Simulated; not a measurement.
## TiSe: phonons with PBE

TiSe:

```
Se Ti
1.0
     3.55900    0.00000    0.00000
    -1.77950    3.08218    0.00000
     0.00000    0.00000    6.22000
Se Ti
2 2
Direct
  0.66667 0.33333 0.75000
  0.33333 0.66667 0.25000
  0.00000 0.00000 0.50000
  0.00000 0.00000 0.00000
```

| Item | Value |
| --- | --- |
| Program | unnamed code |
| Task | phonons |
| Functional | PBE |
| Potentials or basis | built-in PAW |
| Cutoff | 420 eV (not typed: the program's choice for these potentials) |
| k mesh | 7 × 7 × 4 |
| Occupations | fermi-dirac, width 0.05 eV |
| Spin | no spin polarisation |

```
Band gap on the k mesh        : none (metal or under the smearing width)
Highest phonon frequency at Γ : 274 cm⁻¹
```

Levels at points of the mesh, in eV from the Fermi level:
```tsv
k point	band 26	band 27	band 28	band 29	band 30	band 31
(0.00, 0.00, 0.00)	-1.69	-1.69	-0.45	-0.45	-0.42	-0.42
(0.00, 0.00, -0.50)	-3.41	0.10	0.10	0.10	0.10	0.12
```

Phonon frequencies in cm⁻¹ (negative: imaginary):
```tsv
q point	frequencies
(0.000, 0.000, 0.000)	0 0 0 182 182 225 232 235 235 236 236 274
```

It took 40 s on 2 threads of AMD EPYC 7R43 64-Core Processor (Zen 3), with other jobs on the host, peak memory 0.85 GiB.
